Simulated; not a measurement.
The system is CaF2 (Fluorite).

```
Ca F
1.0
     0.00000    2.73100    2.73100
     2.73100    0.00000    2.73100
     2.73100    2.73100    0.00000
Ca F
1 2
Direct
  0.00000 0.00000 0.00000
  0.75000 0.75000 0.75000
  0.25000 0.25000 0.25000
```

- Program: an electronic-structure code
- Task: relaxation of cell and atoms
- Functional: RPBE
- Potentials or basis: built-in PAW
- Cutoff: 420 eV (not typed: the program's choice for these potentials)
- k mesh: 8 × 8 × 8
- Occupations: fermi-dirac, width 0.05 eV
- Spin: no spin polarisation

At the start: volume 13.58 Å³/atom.

Problem. How do energy, volume and symmetry change on relaxing?

Solution. It ends after 7 steps and the volume is 14.71 Å³/atom (+8.4 %); space group Fm-3m (No. 225, to 0.05 Å).

Step by step:
| step | energy change (eV) | largest force (eV/Å) | volume (Å³) |
| --- | --- | --- | --- |
| 1 | 0.0000 | 0.0000 | 40.74 |
| 2 | -0.0484 | 0.0000 | 43.37 |
| 3 | -0.0482 | 0.0000 | 43.70 |
| 4 | -0.0626 | 0.0000 | 43.70 |
| 5 | -0.0624 | 0.0000 | 44.08 |
| 6 | -0.0623 | 0.0000 | 44.14 |
| 7 | -0.0635 | 0.0000 | 44.14 |

Final structure:
```
Ca F
1.0
     0.00000    2.80508    2.80508
     2.80508    0.00000    2.80508
     2.80508    2.80508    0.00000
Ca F
1 2
Direct
  0.00000 0.00000 0.00000
  0.75000 0.75000 0.75000
  0.25000 0.25000 0.25000
```

Caveat: the plane-wave basis is chosen anew once the cell has moved, so the energies of steps on either side of that aren't comparable; the pressure holds a Pulay correction of +0.4 GPa for the finite cutoff; the PAW data sets come from PBE, with cores solved anew for the run's functional, which leaves a small shift of forces and pressure.

Time and hardware: the RPBE cell relaxation behind this (3 atoms in its input) took 4.1 s of wall time on 2 threads of Arm Neoverse V1, with a peak memory of 0.3 GiB. Command: `dft run input.yaml --threads 2 --pin off --max-ram 5120MiB --backend cpu --events-out ev --progress --plain --runs-dir out`. The host was shared with other jobs. The program was a development build.
